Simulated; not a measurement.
Crystal: CuAu.

```
Au Cu
1.0
     1.44306    0.83315    4.25617
    -1.44306    0.83315    4.25617
     0.00000   -1.66630    4.25617
Au Cu
1 1
Direct
  0.00000 0.00000 0.00000
  0.50000 0.50000 0.50000
```

The cell comes from a database or a generator and needn't be the stable form of this composition.

* Program: an electronic-structure code
* Task: single point
* Functional: PBEsol
* Potentials or basis: built-in PAW
* Cutoff: 420 eV (not typed: the program's choice for these potentials)
* k mesh: 11 × 11 × 11
* Occupations: fermi-dirac, width 0.05 eV
* Spin: no spin polarisation

On this cell: pressure -8.1 GPa; largest force under 0.003 eV/Å; band gap on the k mesh none (metal or under the smearing width).

The same run follows on a disturbed copy (atoms moved at random, drawn with an rms of 0.05 Å):

```
CELL_PARAMETERS angstrom
1.44306 0.83315 4.25617
-1.44306 0.83315 4.25617
0.00000 -1.66630 4.25617
ATOMIC_POSITIONS crystal
Au 0.99828 0.01213 0.98768
Cu 0.50074 0.50143 0.49993
```

Problem. What changes?

Solution. The energy (extrapolated to zero smearing) moves by +1.0 meV/atom; pressure -8.1 GPa; largest force 0.126 eV/Å; band gap on the k mesh none (metal or under the smearing width).

Forces in eV/Å, atoms in the order of the input:
```
Au   0.035 -0.050  0.110
Cu  -0.035  0.050 -0.110
```

Stress tensor (GPa, compression positive):
```
-8.55 -0.01  0.05
-0.01 -8.60 -0.02
 0.05 -0.02 -7.01
```

Caveats: the PAW data sets come from PBE, with cores solved anew for the run's functional, which leaves a small shift of forces and pressure.

Timing: of two timed runs behind this (PBEsol single point; inputs of 2 atoms), the shorter needed 5.1 s of wall time and the longer 30 s, on one thread of Intel Xeon at 2.3 GHz. Launch command: `dft run input.yaml --threads 1 --pin off --max-ram 3584MiB --backend cpu --events-out ev --progress --plain --runs-dir out`. The hosts were shared, and the program was a development build.
